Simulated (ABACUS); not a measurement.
# ZrC (Fm-3m) in ABACUS: reference runs

Reference runs on ZrC: the cell as given and a disturbed copy, then over a range of volumes.

Everything below comes from runs of ABACUS 3.10.1. Logs are shortened: lines on timing, memory, paths and dates and some standing lists are left out, and cuts for length are marked.

### Step 1. The structure

It takes space group Fm-3m (No. 225, cubic). Conventional cell: a = 4.730 Å, b = 4.730 Å, c = 4.730 Å, α = 90.00°, β = 90.00°, γ = 90.00°. Zr (site symmetry m-3m) is surrounded by 6 C at 2.37 Å. C (site symmetry m-3m) is surrounded by 6 Zr at 2.37 Å.

### Step 2. Equation of state, PBE, 12.43 Å³/atom (volume scaled by 0.94)

Input file INPUT:

```
INPUT_PARAMETERS
suffix              ZrC
calculation         scf
basis_type          pw
pseudo_dir          ./
symmetry            1
dft_functional      pbe
ecutwfc             82
pseudo_rcut         10
nspin               1
nbands              12
ks_solver           dav
smearing_method     fd
smearing_sigma      0.00367493
scf_thr             1e-08
scf_nmax            100
mixing_type         broyden
mixing_beta         0.7
cal_force           1
cal_stress          1
kpar                4
```

Input file STRU:

```
ATOMIC_SPECIES
Zr 91.2240 Zr.upf
C 12.0110 C.upf

LATTICE_CONSTANT
1.8897261246

LATTICE_VECTORS
0.0000000000 2.3167211471 2.3167211471
2.3167211471 0.0000000000 2.3167211471
2.3167211471 2.3167211471 0.0000000000

ATOMIC_POSITIONS
Direct

Zr
0.0
1
0.5000000000 0.5000000000 0.5000000000 1 1 1

C
0.0
1
0.0000000000 0.0000000000 0.0000000000 1 1 1
```

Input file KPT:

```
K_POINTS
0
Gamma
10 10 10 0 0 0
```

Potentials or basis: PseudoDojo NC SR 0.4.1 PBE standard, plane waves.

Started as:

```
$ OMP_NUM_THREADS=1 mpirun -np 4 abacus > log
```

running log:

```text
ABACUS v3.10.1

               Atomic-orbital Based Ab-initio Computation at UStc

 ------------------------------------------------------------------------------------

 READING GENERAL INFORMATION
                           global_out_dir = OUT.ZrC/
                           global_in_card = INPUT
                               pseudo_dir = ./
                              orbital_dir =
                                    DSIZE = 4
                                    GSIZE = 1

 READING UNITCELL INFORMATION
                                    ntype = 2
                  lattice constant (Bohr) = 1.88973
              lattice constant (Angstrom) = 1

 READING ATOM TYPE 1
                               atom label = Zr
                      L=0, number of zeta = 1
                      L=1, number of zeta = 1
                      L=2, number of zeta = 1
             number of atom for this type = 1

 READING ATOM TYPE 2
                               atom label = C
                      L=0, number of zeta = 1
                      L=1, number of zeta = 1
                      L=2, number of zeta = 1
             number of atom for this type = 1

                        TOTAL ATOM NUMBER = 2
DIRECT COORDINATES
    atom                   x                   y                   z     mag                  vx                  vy                  vz
taud_Zr1            0.5000000000        0.5000000000        0.5000000000  0.0000        0.0000000000        0.0000000000        0.0000000000
taud_C1            0.0000000000        0.0000000000        0.0000000000  0.0000        0.0000000000        0.0000000000        0.0000000000

                          Volume (Bohr^3) = 167.822
                             Volume (A^3) = 24.8686

 Lattice vectors: (Cartesian coordinate: in unit of a_0)
                   +0            +2.31672            +2.31672
             +2.31672                  +0            +2.31672
             +2.31672            +2.31672                  +0
 Reciprocal vectors: (Cartesian coordinate: in unit of 2 pi/a_0)
            -0.215822           +0.215822           +0.215822
            +0.215822           -0.215822           +0.215822
            +0.215822           +0.215822           -0.215822
 The esolver type has been set to : ksdft_pw

                PAO radial cut off (Bohr) = 10

 Read in pseudopotential file is Zr.upf
                     pseudopotential type = NC
          exchange-correlation functional = PBE
                 nonlocal core correction = 1
                        valence electrons = 12
                                     lmax = 2
                           number of zeta = 4
                     number of projectors = 6
                           L of projector = 0
[... 5 lines left out ...]
                PAO radial cut off (Bohr) = 10

 Read in pseudopotential file is C.upf
                     pseudopotential type = NC
          exchange-correlation functional = PBE
                 nonlocal core correction = 1
                        valence electrons = 4
                                     lmax = 1
                           number of zeta = 2
                     number of projectors = 4
                           L of projector = 0
                           L of projector = 0
                           L of projector = 1
                           L of projector = 1
     initial pseudo atomic orbital number = 14

 SETUP THE ELECTRONS NUMBER
            electron number of element Zr = 12
      total electron number of element Zr = 12
             electron number of element C = 4
       total electron number of element C = 4
            AUTOSET number of electrons:  = 16
                           occupied bands = 8
                                   NBANDS = 12
                                   NLOCAL = 18

%%%%%%%%%%%%%%%%%%%%%%%%%%%%%%%%%%%%%%%%%%%%%%%%%%%%%%%%%%%%%%%%%%%%%%%%%%%%%%%%%%%%%%%%%%%%%%%%%%%%%%%%%%
 Warning: the number of valence electrons in pseudopotential > 4 for Zr: [Kr] 4d2 5s2
 Pseudopotentials with additional electrons can yield (more) accurate outcomes, but may be less efficient.
 If you're confident that your chosen pseudopotential is appropriate, you can safely ignore this warning.
%%%%%%%%%%%%%%%%%%%%%%%%%%%%%%%%%%%%%%%%%%%%%%%%%%%%%%%%%%%%%%%%%%%%%%%%%%%%%%%%%%%%%%%%%%%%%%%%%%%%%%%%%%

 SETUP THE PLANE WAVE BASIS
 energy cutoff for charge/potential (unit:Ry) = 328
            fft grid for charge/potential = [ 36, 36, 36 ]
                        fft grid division = [ 1, 1, 1 ]
        big fft grid for charge/potential = [ 36, 36, 36 ]
                                     nbxx = 46656
                                     nrxx = 46656

 SETUP PLANE WAVES FOR CHARGE/POTENTIAL
                    number of plane waves = 16865
                         number of sticks = 859

 PARALLEL PW FOR CHARGE/POTENTIAL
[... 51 lines left out ...]
                     BRAVAIS LATTICE NAME = 02. Cubic I (body-centered)
                                    ibrav = 2
                       right hand lattice = 1
(for k-lattice: )
                             BRAVAIS TYPE = 2
                     BRAVAIS LATTICE NAME = 02. Cubic I (body-centered)
                                    ibrav = 2
                       right hand lattice = 1
                        ROTATION MATRICES = 48
                               nkstot_ibz = 47
K-POINTS REDUCTION ACCORDING TO SYMMETRY
     IBZ    DIRECT_X    DIRECT_Y    DIRECT_Z  WEIGHT  ibz2bz
       1  0.00000000  0.00000000  0.00000000  0.0010       0
       2  0.10000000  0.10000000  0.10000000  0.0080       1
       3  0.20000000  0.20000000  0.20000000  0.0080       2
       4  0.30000000  0.30000000  0.30000000  0.0080       3
       5  0.40000000  0.40000000  0.40000000  0.0080       4
       6  0.50000000  0.50000000  0.50000000  0.0040       5
[... 22 lines left out ...]
      29  0.50000000  0.50000000  0.10000000  0.0240      45
      30 -0.20000000  0.40000000  0.40000000  0.0120      46
[... 17 further k points ...]

                               nkstot now = 47
[... K-POINTS DIRECT COORDINATES: 47 rows ...]

           k-point number in this process = 12
       minimum distributed K point number = 11
[... stars of the k points ...]

[... K-POINTS CARTESIAN COORDINATES: 12 rows ...]

[... K-POINTS DIRECT COORDINATES: 12 rows ...]

 SETUP PLANE WAVES FOR WAVE FUNCTIONS
     energy cutoff for wavefunc (unit:Ry) = 82
              fft grid for wave functions = [ 36, 36, 36 ]
                    number of plane waves = 2637
                         number of sticks = 253

 PARALLEL PW FOR WAVE FUNCTIONS
     PROC   COLUMNS(POT)             PW
        1            253           2637
 --------------- sum -------------------
        1            253           2637

 SETUP NONLOCAL PSEUDOPOTENTIALS IN PLANE WAVE BASIS
 Zr non-local projectors:
 projector 1 L=0
 projector 2 L=0
 projector 3 L=1
 projector 4 L=1
 projector 5 L=2
 projector 6 L=2
 C non-local projectors:
 projector 1 L=0
 projector 2 L=0
 projector 3 L=1
 projector 4 L=1
      TOTAL NUMBER OF NONLOCAL PROJECTORS = 26

 Init Non-Local PseudoPotential table :
 Init Non-Local-Pseudopotential done.

                                     npwx = 2120

 Make real space PAO into reciprocal space.
       max mesh points in Pseudopotential = 1001
     dq(describe PAO in reciprocal space) = 0.01
                                    max q = 1091

 number of pseudo atomic orbitals for Zr is 4
WARNING: norm of atomic wavefunction # 3 of atomic type Zr is 0.999918, renormalized
WARNING: norm of atomic wavefunction # 4 of atomic type Zr is 0.999492, renormalized

 number of pseudo atomic orbitals for C is 2
WARNING: norm of atomic wavefunction # 2 of atomic type C is 0.999989, renormalized

 -------------------------------------------
 SELF-CONSISTENT
 -------------------------------------------
                                 init_chg = atomic

 PW ALGORITHM --------------- ION=   1  ELEC=   1--------------------------------

 Density error is 0.590086107948
                          Error Threshold = 0.01
----------------------------------------------------------
     Energy           Rydberg                 eV
----------------------------------------------------------
 E_KohnSham     -113.1434323796      -1539.3953716396
 E_Harris       -114.5141153423      -1558.0444700849
 E_Fermi        1.0707133429         14.5678023883
----------------------------------------------------------
[... 75 lines left out ...]
 Density error is 6.75739320499e-10
                          Error Threshold = 8.59882284364e-11
----------------------------------------------------------
     Energy           Rydberg                 eV
----------------------------------------------------------
 E_KohnSham     -113.4125854528      -1543.0573870705
 E_KS(sigma->0) -113.4124990308      -1543.0562112383
 E_Harris       -113.4125225956      -1543.0565318544
 E_band         -2.5429826106        -34.5990534186
 E_one_elec     -5.3961592753        -73.4185134597
 E_Hartree      12.1417530416        165.1970250751
 E_xc           -24.4295545174       -332.3811410387
 E_Ewald        -95.7284518577       -1302.4524059827
 E_entropy(-TS) -0.0001728441        -0.0023516645
 E_descf        0.0000000000         0.0000000000
 E_exx          0.0000000000         0.0000000000
 E_Fermi        1.1566456390         15.7369712577
----------------------------------------------------------

 charge density convergence is achieved
 final etot is -1543.0573871 eV
 EFERMI = 15.736971258 eV

 STATE ENERGY(eV) AND OCCUPATIONS    NSPIN == 1
 1/12 kpoint (Cartesian) = 0.0000 0.0000 0.0000 (2085 pws)
       1       -32.2298     0.00200000
       2       -9.91309     0.00200000
       3       -9.91309     0.00200000
       4       -9.91309     0.00200000
       5        4.25750     0.00200000
       6        16.6768    1.37344e-11
       7        16.8290    6.54132e-13
       8        16.8290    6.54132e-13
       9        16.8290    6.54132e-13
      10        18.6645    7.46117e-29
      11        18.6645    7.46117e-29
      12        23.5233    4.67753e-71
[... 57 lines left out ...]
 6/12 kpoint (Cartesian) = 0.10791 0.10791 0.10791 (2120 pws)
       1       -32.1061     0.00800000
       2       -10.9087     0.00800000
       3       -10.0026     0.00800000
       4       -10.0026     0.00800000
       5        7.55070     0.00800000
       6        10.2504     0.00800000
       7        12.6354     0.00800000
       8        12.6354     0.00800000
       9        20.4483    9.56344e-44
      10        20.4483    9.56344e-44
      11        21.3185    2.64500e-51
      12        22.4852    1.94436e-61

[... levels at 6 further k points ...]

------------------------------------------------------------------------------------------
 TOTAL-FORCE (eV/Angstrom)
------------------------------------------------------------------------------------------
                       Zr1         0.0000000000         0.0000000000         0.0000000000
                        C1         0.0000000000         0.0000000000         0.0000000000
------------------------------------------------------------------------------------------

----------------------------------------------------------------
 TOTAL-STRESS (KBAR)
----------------------------------------------------------------
       119.7757804082         0.0000000000         0.0000000000
        -0.0000000000       119.7757804082         0.0000000000
        -0.0000000000         0.0000000000       119.7757804082
----------------------------------------------------------------
 TOTAL-PRESSURE: 119.775780 KBAR

 --------------------------------------------
 !FINAL_ETOT_IS -1543.0573870705022728 eV
 --------------------------------------------
```

Run time: 9.3 s. Hardware: 4 MPI ranks of Intel Xeon Platinum 8488C (Sapphire Rapids), shared host; peak memory 0.28 GiB.

What came out:

```yaml
Free_energy: -1543.0574 eV
Pressure: 12.0 GPa
Band_gap_on_the_k_mesh: none (metal or under the smearing width)
```

### Step 3. Equation of state, PBE, 12.70 Å³/atom (volume scaled by 0.96)

INPUT is that of step 2.

Edit STRU of step 2 so:

```diff
@@ -8,5 +8,5 @@
 LATTICE_VECTORS
-0.0000000000 2.3167211471 2.3167211471
-2.3167211471 0.0000000000 2.3167211471
-2.3167211471 2.3167211471 0.0000000000
+0.0000000000 2.3330366223 2.3330366223
+2.3330366223 0.0000000000 2.3330366223
+2.3330366223 2.3330366223 0.0000000000
```

KPT is that of step 2.

Potentials or basis: PseudoDojo NC SR 0.4.1 PBE standard, plane waves.

Started as:

```
$ OMP_NUM_THREADS=1 mpirun -np 4 abacus > log
```

Wall time 8.3 s (4 MPI ranks of Intel Xeon Platinum 8488C (Sapphire Rapids), shared host); peak memory 0.28 GiB.

The run converged. Its results:

| Property | Result |
| --- | --- |
| Free energy | -1543.0880 eV |
| Pressure | 6.5 GPa |
| Band gap on the k mesh | none (metal or under the smearing width) |

### Step 4. Equation of state, PBE, 12.96 Å³/atom (volume scaled by 0.98)

INPUT is that of step 3.

Edit STRU of step 3 so:

```diff
@@ -8,5 +8,5 @@
 LATTICE_VECTORS
-0.0000000000 2.3330366223 2.3330366223
-2.3330366223 0.0000000000 2.3330366223
-2.3330366223 2.3330366223 0.0000000000
+0.0000000000 2.3491270385 2.3491270385
+2.3491270385 0.0000000000 2.3491270385
+2.3491270385 2.3491270385 0.0000000000
```

KPT is that of step 3.

Started as:

```
$ OMP_NUM_THREADS=1 mpirun -np 4 abacus > log
```

It took 9 s on 4 MPI ranks of Intel Xeon Platinum 8488C (Sapphire Rapids), shared host; peak memory 0.32 GiB.

The run converged. Its results:

* Free energy: -1543.1016 eV
* Pressure: 1.6 GPa
* Band gap on the k mesh: none (metal or under the smearing width)

(Continued in part 2 of 2.)
